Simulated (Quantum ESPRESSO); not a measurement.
# CrB2 (P6/mmm) in Quantum ESPRESSO: settings compared

The runs below take CrB2 through band structure, with LDA, r2SCAN.

All numbers are computed with Quantum ESPRESSO 7.5; they aren't measurements. Logs are shortened: lines on timing, memory, paths and dates and some standing lists are left out, and cuts for length are marked.

## 1. The structure

The structure is hexagonal, space group P6/mmm (No. 191). The conventional cell has a = 2.970 Å, b = 2.970 Å, c = 3.070 Å, α = 90.00°, β = 90.00°, γ = 120.00°. Around Cr (site symmetry 6/mmm) lie 12 B at 2.30 Å. B (site symmetry -6m2) is surrounded by 3 B at 1.71 Å.

## 2. Band structure, LDA, collinear spin, ferromagnetic start

pw.in reads:

```
&CONTROL
  calculation = 'scf'
  prefix = 'pwscf'
  outdir = './tmp'
  pseudo_dir = './pseudo'
  tprnfor = .true.
  tstress = .true.
  disk_io = 'low'
/
&SYSTEM
  ibrav = 0
  celldm(1) = 8
  nat = 3
  ntyp = 2
  ecutwfc = 45
  ecutrho = 360
  nbnd = 19
  occupations = 'smearing'
  smearing = 'fd'
  degauss = 0.00367493
  nspin = 2
  starting_magnetization(1) = 0.2143
  starting_magnetization(2) = 0
/
&ELECTRONS
  conv_thr = 6d-10
  electron_maxstep = 120
  mixing_beta = 0.3
/
ATOMIC_SPECIES
Cr    51.9961 cr_lda_v1.5.uspp.F.UPF
B     10.8100 b_lda_v1.4.uspp.F.UPF
CELL_PARAMETERS alat
  0.7015608237673   0.0000000000000   0.0000000000000
 -0.3507804118837   0.6075694956730   0.0000000000000
  0.0000000000000   0.0000000000000   0.7251824003251
ATOMIC_POSITIONS crystal
Cr     0.0000000000    0.0000000000    0.0000000000
B      0.6666666667    0.3333333333    0.5000000000
B      0.3333333333    0.6666666667    0.5000000000
K_POINTS automatic
10 10 9 0 0 0
```

bands.in reads:

```
&CONTROL
  calculation = 'bands'
  prefix = 'pwscf'
  outdir = './tmp'
  pseudo_dir = './pseudo'
  disk_io = 'low'
  verbosity = 'high'
/
&SYSTEM
  ibrav = 0
  celldm(1) = 8
  nat = 3
  ntyp = 2
  ecutwfc = 45
  ecutrho = 360
  nbnd = 19
  occupations = 'smearing'
  smearing = 'fd'
  degauss = 0.00367493
  nspin = 2
  starting_magnetization(1) = 0.2143
  starting_magnetization(2) = 0
/
&ELECTRONS
  conv_thr = 1d-08
  electron_maxstep = 120
  mixing_beta = 0.3
  diago_full_acc = .true.
  startingwfc = 'random'
/
ATOMIC_SPECIES
Cr    51.9961 cr_lda_v1.5.uspp.F.UPF
B     10.8100 b_lda_v1.4.uspp.F.UPF
CELL_PARAMETERS alat
  0.7015608237673   0.0000000000000   0.0000000000000
 -0.3507804118837   0.6075694956730   0.0000000000000
  0.0000000000000   0.0000000000000   0.7251824003251
ATOMIC_POSITIONS crystal
Cr     0.0000000000    0.0000000000    0.0000000000
B      0.6666666667    0.3333333333    0.5000000000
B      0.3333333333    0.6666666667    0.5000000000
K_POINTS crystal
60
 0.0000000000  0.0000000000  0.0000000000 1
 0.0714285714  0.0000000000  0.0000000000 1
 0.1428571429  0.0000000000  0.0000000000 1
 0.2142857143  0.0000000000  0.0000000000 1
 0.2857142857  0.0000000000  0.0000000000 1
 0.3571428571  0.0000000000  0.0000000000 1
 0.4285714286  0.0000000000  0.0000000000 1
 0.5000000000  0.0000000000  0.0000000000 1
 0.4444444444  0.1111111111  0.0000000000 1
 0.3888888889  0.2222222222  0.0000000000 1
 0.3333333333  0.3333333333  0.0000000000 1
 0.2916666667  0.2916666667  0.0000000000 1
 0.2500000000  0.2500000000  0.0000000000 1
 0.2083333333  0.2083333333  0.0000000000 1
 0.1666666667  0.1666666667  0.0000000000 1
 0.1250000000  0.1250000000  0.0000000000 1
 0.0833333333  0.0833333333  0.0000000000 1
 0.0416666667  0.0416666667  0.0000000000 1
 0.0000000000  0.0000000000  0.0000000000 1
 0.0000000000  0.0000000000  0.0833333333 1
 0.0000000000  0.0000000000  0.1666666667 1
 0.0000000000  0.0000000000  0.2500000000 1
 0.0000000000  0.0000000000  0.3333333333 1
 0.0000000000  0.0000000000  0.4166666667 1
 0.0000000000  0.0000000000  0.5000000000 1
 0.0714285714  0.0000000000  0.5000000000 1
 0.1428571429  0.0000000000  0.5000000000 1
 0.2142857143  0.0000000000  0.5000000000 1
 0.2857142857  0.0000000000  0.5000000000 1
 0.3571428571  0.0000000000  0.5000000000 1
 0.4285714286  0.0000000000  0.5000000000 1
 0.5000000000  0.0000000000  0.5000000000 1
 0.4583333333  0.0833333333  0.5000000000 1
 0.4166666667  0.1666666667  0.5000000000 1
 0.3750000000  0.2500000000  0.5000000000 1
 0.3333333333  0.3333333333  0.5000000000 1
 0.2962962963  0.2962962963  0.5000000000 1
 0.2592592593  0.2592592593  0.5000000000 1
 0.2222222222  0.2222222222  0.5000000000 1
 0.1851851852  0.1851851852  0.5000000000 1
 0.1481481481  0.1481481481  0.5000000000 1
 0.1111111111  0.1111111111  0.5000000000 1
 0.0740740741  0.0740740741  0.5000000000 1
 0.0370370370  0.0370370370  0.5000000000 1
 0.0000000000  0.0000000000  0.5000000000 1
 0.5000000000  0.0000000000  0.5000000000 1
 0.5000000000  0.0000000000  0.4285714286 1
 0.5000000000  0.0000000000  0.3571428571 1
 0.5000000000  0.0000000000  0.2857142857 1
 0.5000000000  0.0000000000  0.2142857143 1
 0.5000000000  0.0000000000  0.1428571429 1
 0.5000000000  0.0000000000  0.0714285714 1
 0.5000000000  0.0000000000  0.0000000000 1
 0.3333333333  0.3333333333  0.0000000000 1
 0.3333333333  0.3333333333  0.0833333333 1
 0.3333333333  0.3333333333  0.1666666667 1
 0.3333333333  0.3333333333  0.2500000000 1
 0.3333333333  0.3333333333  0.3333333333 1
 0.3333333333  0.3333333333  0.4166666667 1
 0.3333333333  0.3333333333  0.5000000000 1
```

Potentials or basis: GBRV 1.5 LDA.

Started as:

```sh
> OMP_NUM_THREADS=1 mpirun -n 2 pw.x -nk 2 -in pw.in > pw.out
> OMP_NUM_THREADS=1 mpirun -n 2 pw.x -nk 2 -in bands.in > bands.out
```

pw.out:

```text
This program is part of the open-source Quantum ESPRESSO suite
     for quantum simulation of materials; please cite
[... 6 lines left out ...]
     using ibrav=0 with symmetry is DISCOURAGED, use correct ibrav instead

     K-points division:     npool     =       2
     Subspace diagonalization in iterative solution of the eigenvalue problem:
     a serial algorithm will be used

     G-vector sticks info
     --------------------
     sticks:   dense  smooth     PW     G-vecs:    dense   smooth      PW
     Sum         769     379    121                18215     6391    1153

     Using Slab Decomposition

     bravais-lattice index     =            0
     lattice parameter (alat)  =       8.0000  a.u.
     unit-cell volume          =     158.2627 (a.u.)^3
     number of atoms/cell      =            3
     number of atomic types    =            2
     number of electrons       =        20.00
     number of Kohn-Sham states=           19
     kinetic-energy cutoff     =      45.0000  Ry
     charge density cutoff     =     360.0000  Ry
     scf convergence threshold =      6.0E-10
     mixing beta               =       0.3000
     number of iterations used =            8  plain     mixing
     Exchange-correlation=  SLA  PZ   NOGX NOGC
                           (   1   1   0   0   0   0   0)

     celldm(1)=   8.000000  celldm(2)=   0.000000  celldm(3)=   0.000000
     celldm(4)=   0.000000  celldm(5)=   0.000000  celldm(6)=   0.000000

     crystal axes: (cart. coord. in units of alat)
               a(1) = (   0.701561   0.000000   0.000000 )
               a(2) = (  -0.350780   0.607569   0.000000 )
               a(3) = (   0.000000   0.000000   0.725182 )

     reciprocal axes: (cart. coord. in units 2 pi/alat)
               b(1) = (  1.425393  0.822951 -0.000000 )
               b(2) = (  0.000000  1.645902  0.000000 )
               b(3) = (  0.000000 -0.000000  1.378963 )

     PseudoPot. # 1 for Cr read from file:
     cr_lda_v1.5.uspp.F.UPF
     Pseudo is Ultrasoft + core correction, Zval = 14.0
     Generated by new atomic code, or converted to UPF format
     Using radial grid of  857 points,  6 beta functions with:
                l(1) =   0
                l(2) =   0
                l(3) =   1
                l(4) =   1
                l(5) =   2
                l(6) =   2
     Q(r) pseudized with  8 coefficients,  rinner =    0.950   0.950   0.950
                                                       0.950   0.950

     PseudoPot. # 2 for B  read from file:
     b_lda_v1.4.uspp.F.UPF
     Pseudo is Ultrasoft + core correction, Zval =  3.0
     Generated by new atomic code, or converted to UPF format
     Using radial grid of  781 points,  4 beta functions with:
                l(1) =   0
                l(2) =   0
                l(3) =   1
                l(4) =   1
     Q(r) pseudized with  8 coefficients,  rinner =    1.100   1.100   1.100

     atomic species   valence    mass     pseudopotential
     Cr               14.00    51.99610     Cr( 1.00)
     B                 3.00    10.81000     B ( 1.00)

     Starting magnetic structure
     atomic species   magnetization
     Cr              0.214
     B               0.000

     24 Sym. Ops., with inversion, found

   Cartesian axes

     site n.     atom                  positions (alat units)
         1        Cr     tau(   1) = (   0.0000000   0.0000000   0.0000000  )
         2        B      tau(   2) = (   0.3507804   0.2025232   0.3625912  )
         3        B      tau(   3) = (  -0.0000000   0.4050463   0.3625912  )

     number of k points=    70  Fermi-Dirac smearing, width (Ry)=  0.0037
                       cart. coord. in units 2pi/alat
        k(    1) = (   0.0000000   0.0000000   0.0000000), wk =   0.0011111
        k(    2) = (   0.0000000   0.0000000   0.1532182), wk =   0.0022222
        k(    3) = (   0.0000000   0.0000000   0.3064363), wk =   0.0022222
        k(    4) = (   0.0000000   0.0000000   0.4596545), wk =   0.0022222
[... 54 lines left out ...]

     negative rho (up, down):  0.000E+00 8.339E-04

     total energy              =    -188.32586560 Ry
     estimated scf accuracy    <       0.01360154 Ry

     total magnetization       =     1.59 Bohr mag/cell
     absolute magnetization    =     1.76 Bohr mag/cell

     iteration #  5     ecut=    45.00 Ry     beta= 0.30
     Davidson diagonalization with overlap
     ethr =  6.80E-05,  avg # of iterations =  1.8

     negative rho (up, down):  0.000E+00 8.352E-04

     total energy              =    -188.32745853 Ry
     estimated scf accuracy    <       0.00387083 Ry

     total magnetization       =     1.41 Bohr mag/cell
     absolute magnetization    =     1.56 Bohr mag/cell

     iteration #  6     ecut=    45.00 Ry     beta= 0.30
     Davidson diagonalization with overlap
     ethr =  1.94E-05,  avg # of iterations =  1.6

     negative rho (up, down):  0.000E+00 7.908E-04

     total energy              =    -188.32772465 Ry
     estimated scf accuracy    <       0.00358286 Ry

     total magnetization       =     1.38 Bohr mag/cell
     absolute magnetization    =     1.53 Bohr mag/cell
[... 115 lines left out ...]
     total energy              =    -188.32896445 Ry
     estimated scf accuracy    <       0.00000009 Ry

     total magnetization       =     0.86 Bohr mag/cell
     absolute magnetization    =     0.89 Bohr mag/cell

     iteration # 17     ecut=    45.00 Ry     beta= 0.30
     Davidson diagonalization with overlap
     ethr =  4.65E-10,  avg # of iterations =  2.0

     negative rho (up, down):  1.024E-04 6.081E-04

     total energy              =    -188.32896499 Ry
     estimated scf accuracy    <       0.00000006 Ry

     total magnetization       =     0.86 Bohr mag/cell
     absolute magnetization    =     0.89 Bohr mag/cell

     iteration # 18     ecut=    45.00 Ry     beta= 0.30
     Davidson diagonalization with overlap
     ethr =  3.17E-10,  avg # of iterations =  1.0

     negative rho (up, down):  1.029E-04 6.077E-04

     total energy              =    -188.32896499 Ry
     estimated scf accuracy    <       0.00000001 Ry

     total magnetization       =     0.86 Bohr mag/cell
     absolute magnetization    =     0.89 Bohr mag/cell

     iteration # 19     ecut=    45.00 Ry     beta= 0.30
     Davidson diagonalization with overlap
     ethr =  6.39E-11,  avg # of iterations =  1.9

     negative rho (up, down):  1.031E-04 6.076E-04

     total energy              =    -188.32896501 Ry
     estimated scf accuracy    <          1.6E-09 Ry

     total magnetization       =     0.86 Bohr mag/cell
     absolute magnetization    =     0.89 Bohr mag/cell

     iteration # 20     ecut=    45.00 Ry     beta= 0.30
     Davidson diagonalization with overlap
     ethr =  8.21E-12,  avg # of iterations =  2.0

     negative rho (up, down):  1.031E-04 6.076E-04

     Magnetic moment per site  (integrated on atomic sphere of radius R)
     atom   1 (R=0.224)  charge= 11.8281  magn=  0.7989
     atom   2 (R=0.167)  charge=  1.3326  magn= -0.0047
     atom   3 (R=0.167)  charge=  1.3326  magn= -0.0047

     End of self-consistent calculation

     Number of k-points >= 100: set verbosity='high' to print the bands.

     the Fermi energy is    16.2535 ev

!    total energy              =    -188.32896502 Ry
     estimated scf accuracy    <          3.9E-11 Ry
     smearing contrib. (-TS)   =      -0.00160443 Ry
     internal energy E=F+TS    =    -188.32736059 Ry

     The total energy is F=E-TS. E is the sum of the following terms:
     one-electron contribution =     -69.59347553 Ry
     hartree contribution      =      45.89601710 Ry
     xc contribution           =     -28.26391818 Ry
     ewald contribution        =    -136.36598398 Ry

     total magnetization       =     0.86 Bohr mag/cell
     absolute magnetization    =     0.89 Bohr mag/cell

     convergence has been achieved in  20 iterations

     negative rho (up, down):  1.031E-04 6.076E-04

     Forces acting on atoms (cartesian axes, Ry/au):

     atom    1 type  1   force =    -0.00000000    0.00000000   -0.00000000
     atom    2 type  2   force =    -0.00000000   -0.00000000    0.00000000
     atom    3 type  2   force =    -0.00000000   -0.00000000   -0.00000000

     Total force =     0.000000     Total SCF correction =     0.000000

     Computing stress (Cartesian axis) and pressure

     negative rho (up, down):  1.031E-04 6.076E-04
          total   stress  (Ry/bohr**3)                   (kbar)     P=     -188.44
  -0.00115689  -0.00000000   0.00000000         -170.18       -0.00        0.00
  -0.00000000  -0.00115689   0.00000000           -0.00     -170.18        0.00
   0.00000000   0.00000000  -0.00152929            0.00        0.00     -224.97

=------------------------------------------------------------------------------=
   JOB DONE.
=------------------------------------------------------------------------------=
```

It took 36 s on 2 MPI ranks of Arm Neoverse V2, shared host; peak memory 0.2 GiB.

Results:

```yaml
Free_energy: -2562.3461 eV
Pressure: -18.8 GPa
Band_gap_on_the_k_mesh: none (metal or under the smearing width)
Net_moment: 0.86 μB per cell
Absolute_moment: 0.89 μB per cell
Site_moments: Cr +0.80; B -0.00 μB
Valence_electrons_inside_the_program's_atomic_spheres: Cr 11.83; B 1.33
```

Levels at the corners of the path, in eV from the Fermi level:
Spin up:
```
point  band 7  band 8  band 9  band 10  band 11  band 12  band 13  band 14
    Γ   -3.83   -3.56   -2.82    -0.46    -0.46     2.09     2.09     5.19
    M   -4.11   -4.10   -3.68    -0.83     0.07     0.60     3.32     5.63
    K   -8.52   -2.96   -2.96    -0.56    -0.56    -0.37     5.52     5.52
    Γ   -3.83   -3.56   -2.82    -0.46    -0.46     2.09     2.09     5.19
    A   -2.04   -2.04   -1.59    -1.59    -1.01    -1.01    -0.43     6.48
    L   -5.64   -5.03   -4.45    -0.01     0.21     2.22     2.51     3.34
    H   -6.79   -4.44   -4.44    -0.04     2.03     2.03     2.03     2.03
    A   -2.04   -2.04   -1.59    -1.59    -1.01    -1.01    -0.43     6.48
    L   -5.64   -5.03   -4.45    -0.01     0.21     2.22     2.51     3.34
    M   -4.11   -4.10   -3.68    -0.83     0.07     0.60     3.32     5.63
    K   -8.52   -2.96   -2.96    -0.56    -0.56    -0.37     5.52     5.52
    H   -6.79   -4.44   -4.44    -0.04     2.03     2.03     2.03     2.03
```
Spin down:
```tsv
point	band 5	band 6	band 7	band 8	band 9	band 10	band 11	band 12	band 13	band 14
Γ	-14.59	-3.55	-3.55	-2.84	-2.76	0.19	0.19	2.52	2.52	5.26
M	-10.33	-10.16	-4.07	-3.79	-3.10	-0.21	0.81	1.48	3.35	6.03
K	-9.18	-9.18	-8.37	-2.58	-2.58	0.04	0.04	0.55	5.83	5.83
Γ	-14.59	-3.55	-3.55	-2.84	-2.76	0.19	0.19	2.52	2.52	5.26
A	-12.39	-8.90	-1.54	-1.54	-1.01	-1.01	-0.96	-0.96	0.58	6.49
L	-10.20	-8.36	-5.46	-4.72	-4.37	0.96	1.08	2.83	3.02	3.86
H	-9.06	-9.06	-6.71	-4.22	-4.22	1.05	2.62	2.62	2.63	2.63
A	-12.39	-8.90	-1.54	-1.54	-1.01	-1.01	-0.96	-0.96	0.58	6.49
L	-10.20	-8.36	-5.46	-4.72	-4.37	0.96	1.08	2.83	3.02	3.86
M	-10.33	-10.16	-4.07	-3.79	-3.10	-0.21	0.81	1.48	3.35	6.03
K	-9.18	-9.18	-8.37	-2.58	-2.58	0.04	0.04	0.55	5.83	5.83
H	-9.06	-9.06	-6.71	-4.22	-4.22	1.05	2.62	2.62	2.63	2.63
```

Caveat: so large a pressure means that the cell lies far from this level's equilibrium, or that cutoff or potentials fall short; a cell with one magnetic atom can't hold antiferromagnetic order, which such compounds often take.

(Part 1 of 2 ends here.)
